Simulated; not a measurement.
TaF3:

```
Ta F
1.0
     3.90120    0.00000    0.00000
     0.00000    3.90120    0.00000
     0.00000    0.00000    3.90120
Ta F
1 3
Direct
  0.00000 0.00000 0.00000
  0.00000 0.00000 0.50000
  0.00000 0.50000 0.00000
  0.50000 0.00000 0.00000
```

Base run:

| Quantity | Value |
| --- | --- |
| Program | unnamed code |
| Functional | PBE |
| Potentials or basis | NC |
| Cutoff | 1320 eV |
| Density cutoff | 5280 eV |
| k mesh | 7 × 7 × 7 |
| Occupations | fermi-dirac, width 0.05 eV |
| Spin | no spin polarisation |

Its results: band gap on the k mesh none (metal or under the smearing width); pressure 25.6 GPa.

Problem. The run is repeated on the same cell with these changes: potentials or basis from NC to SPMS NC; cutoff from 1320 eV to 1007 eV; density cutoff from 5280 eV to 4027 eV; valence electrons from 48 to 34. What comes out?

Solution. Band gap on the k mesh none (metal or under the smearing width); pressure 24.8 GPa.

Not every run made on this cell is shown here.

Time and hardware: of two timed runs behind this (PBE single point; inputs of 4 atoms), the shorter needed 4.9 s of wall time and the longer 8.1 s, on 2 threads of Arm Neoverse V1. The hosts were shared, so the times are rough. The program was a development build.
